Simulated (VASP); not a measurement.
Runs of VASP 6.6.1 on MgAl2C2 (nc). Symmetry: P-3m1, No. 164, trigonal system. The conventional cell has a = 3.379 Å, b = 3.379 Å, c = 5.769 Å, α = 90.00°, β = 90.00°, γ = 120.00°. Around Mg (site symmetry -3m) lie 6 C at 2.49 Å and 6 Al at 2.81 Å. Around Al (site symmetry 3m) lie 4 C at 2.01 to 2.19 Å. C (site symmetry 3m) is surrounded by 4 Al at 2.01 to 2.19 Å. 

```tsv
task	cell	k mesh	cutoff (eV)	smearing	gap on the mesh (eV)	pressure (GPa)	relaxed volume (Å³/atom)	largest force (eV/Å)
single point	P-3m1, 11.41 Å³/atom	6 × 6 × 4	520	gaussian 0.1 eV	1.77	-0.2	-	(b)
single point	P-3m1, 11.41 Å³/atom	9 × 9 × 6	520	gaussian 0.02 eV	1.69	-0.2	-	0.02
relaxation of cell and atoms	relaxed	9 × 9 × 6	600	gaussian 0.02 eV	1.69	0.0	11.38	-
relaxation of cell and atoms	relaxed	6 × 6 × 4	600	gaussian 0.1 eV	(a)	0.1	11.39	0.05
```

Alike in all rows: level PBEsol; potentials or basis VASP PAW PBE potentials, release 64 (Mg, Al, C); no spin polarisation.

Problem. Fill in the values left out.

Solution. (a) 1.78; (b) 0.04.

Caveats: the PAW data sets were made with another functional, which shifts forces and pressure a little; an odd mesh through Γ misses points on the zone boundary, where band edges often lie (some runs).

Wall times with 5 atoms in the input: PBEsol single point (2 runs), 10 to 23 s each; PBEsol cell relaxation (2 runs), 28 to 59 s each. They ran on one MPI rank of Intel Xeon 6975P-C (Granite Rapids). Launch command: `mpirun -np 1 vasp_std > vasp.out`. Each time covers all that its run computed. The hosts were shared with other jobs.
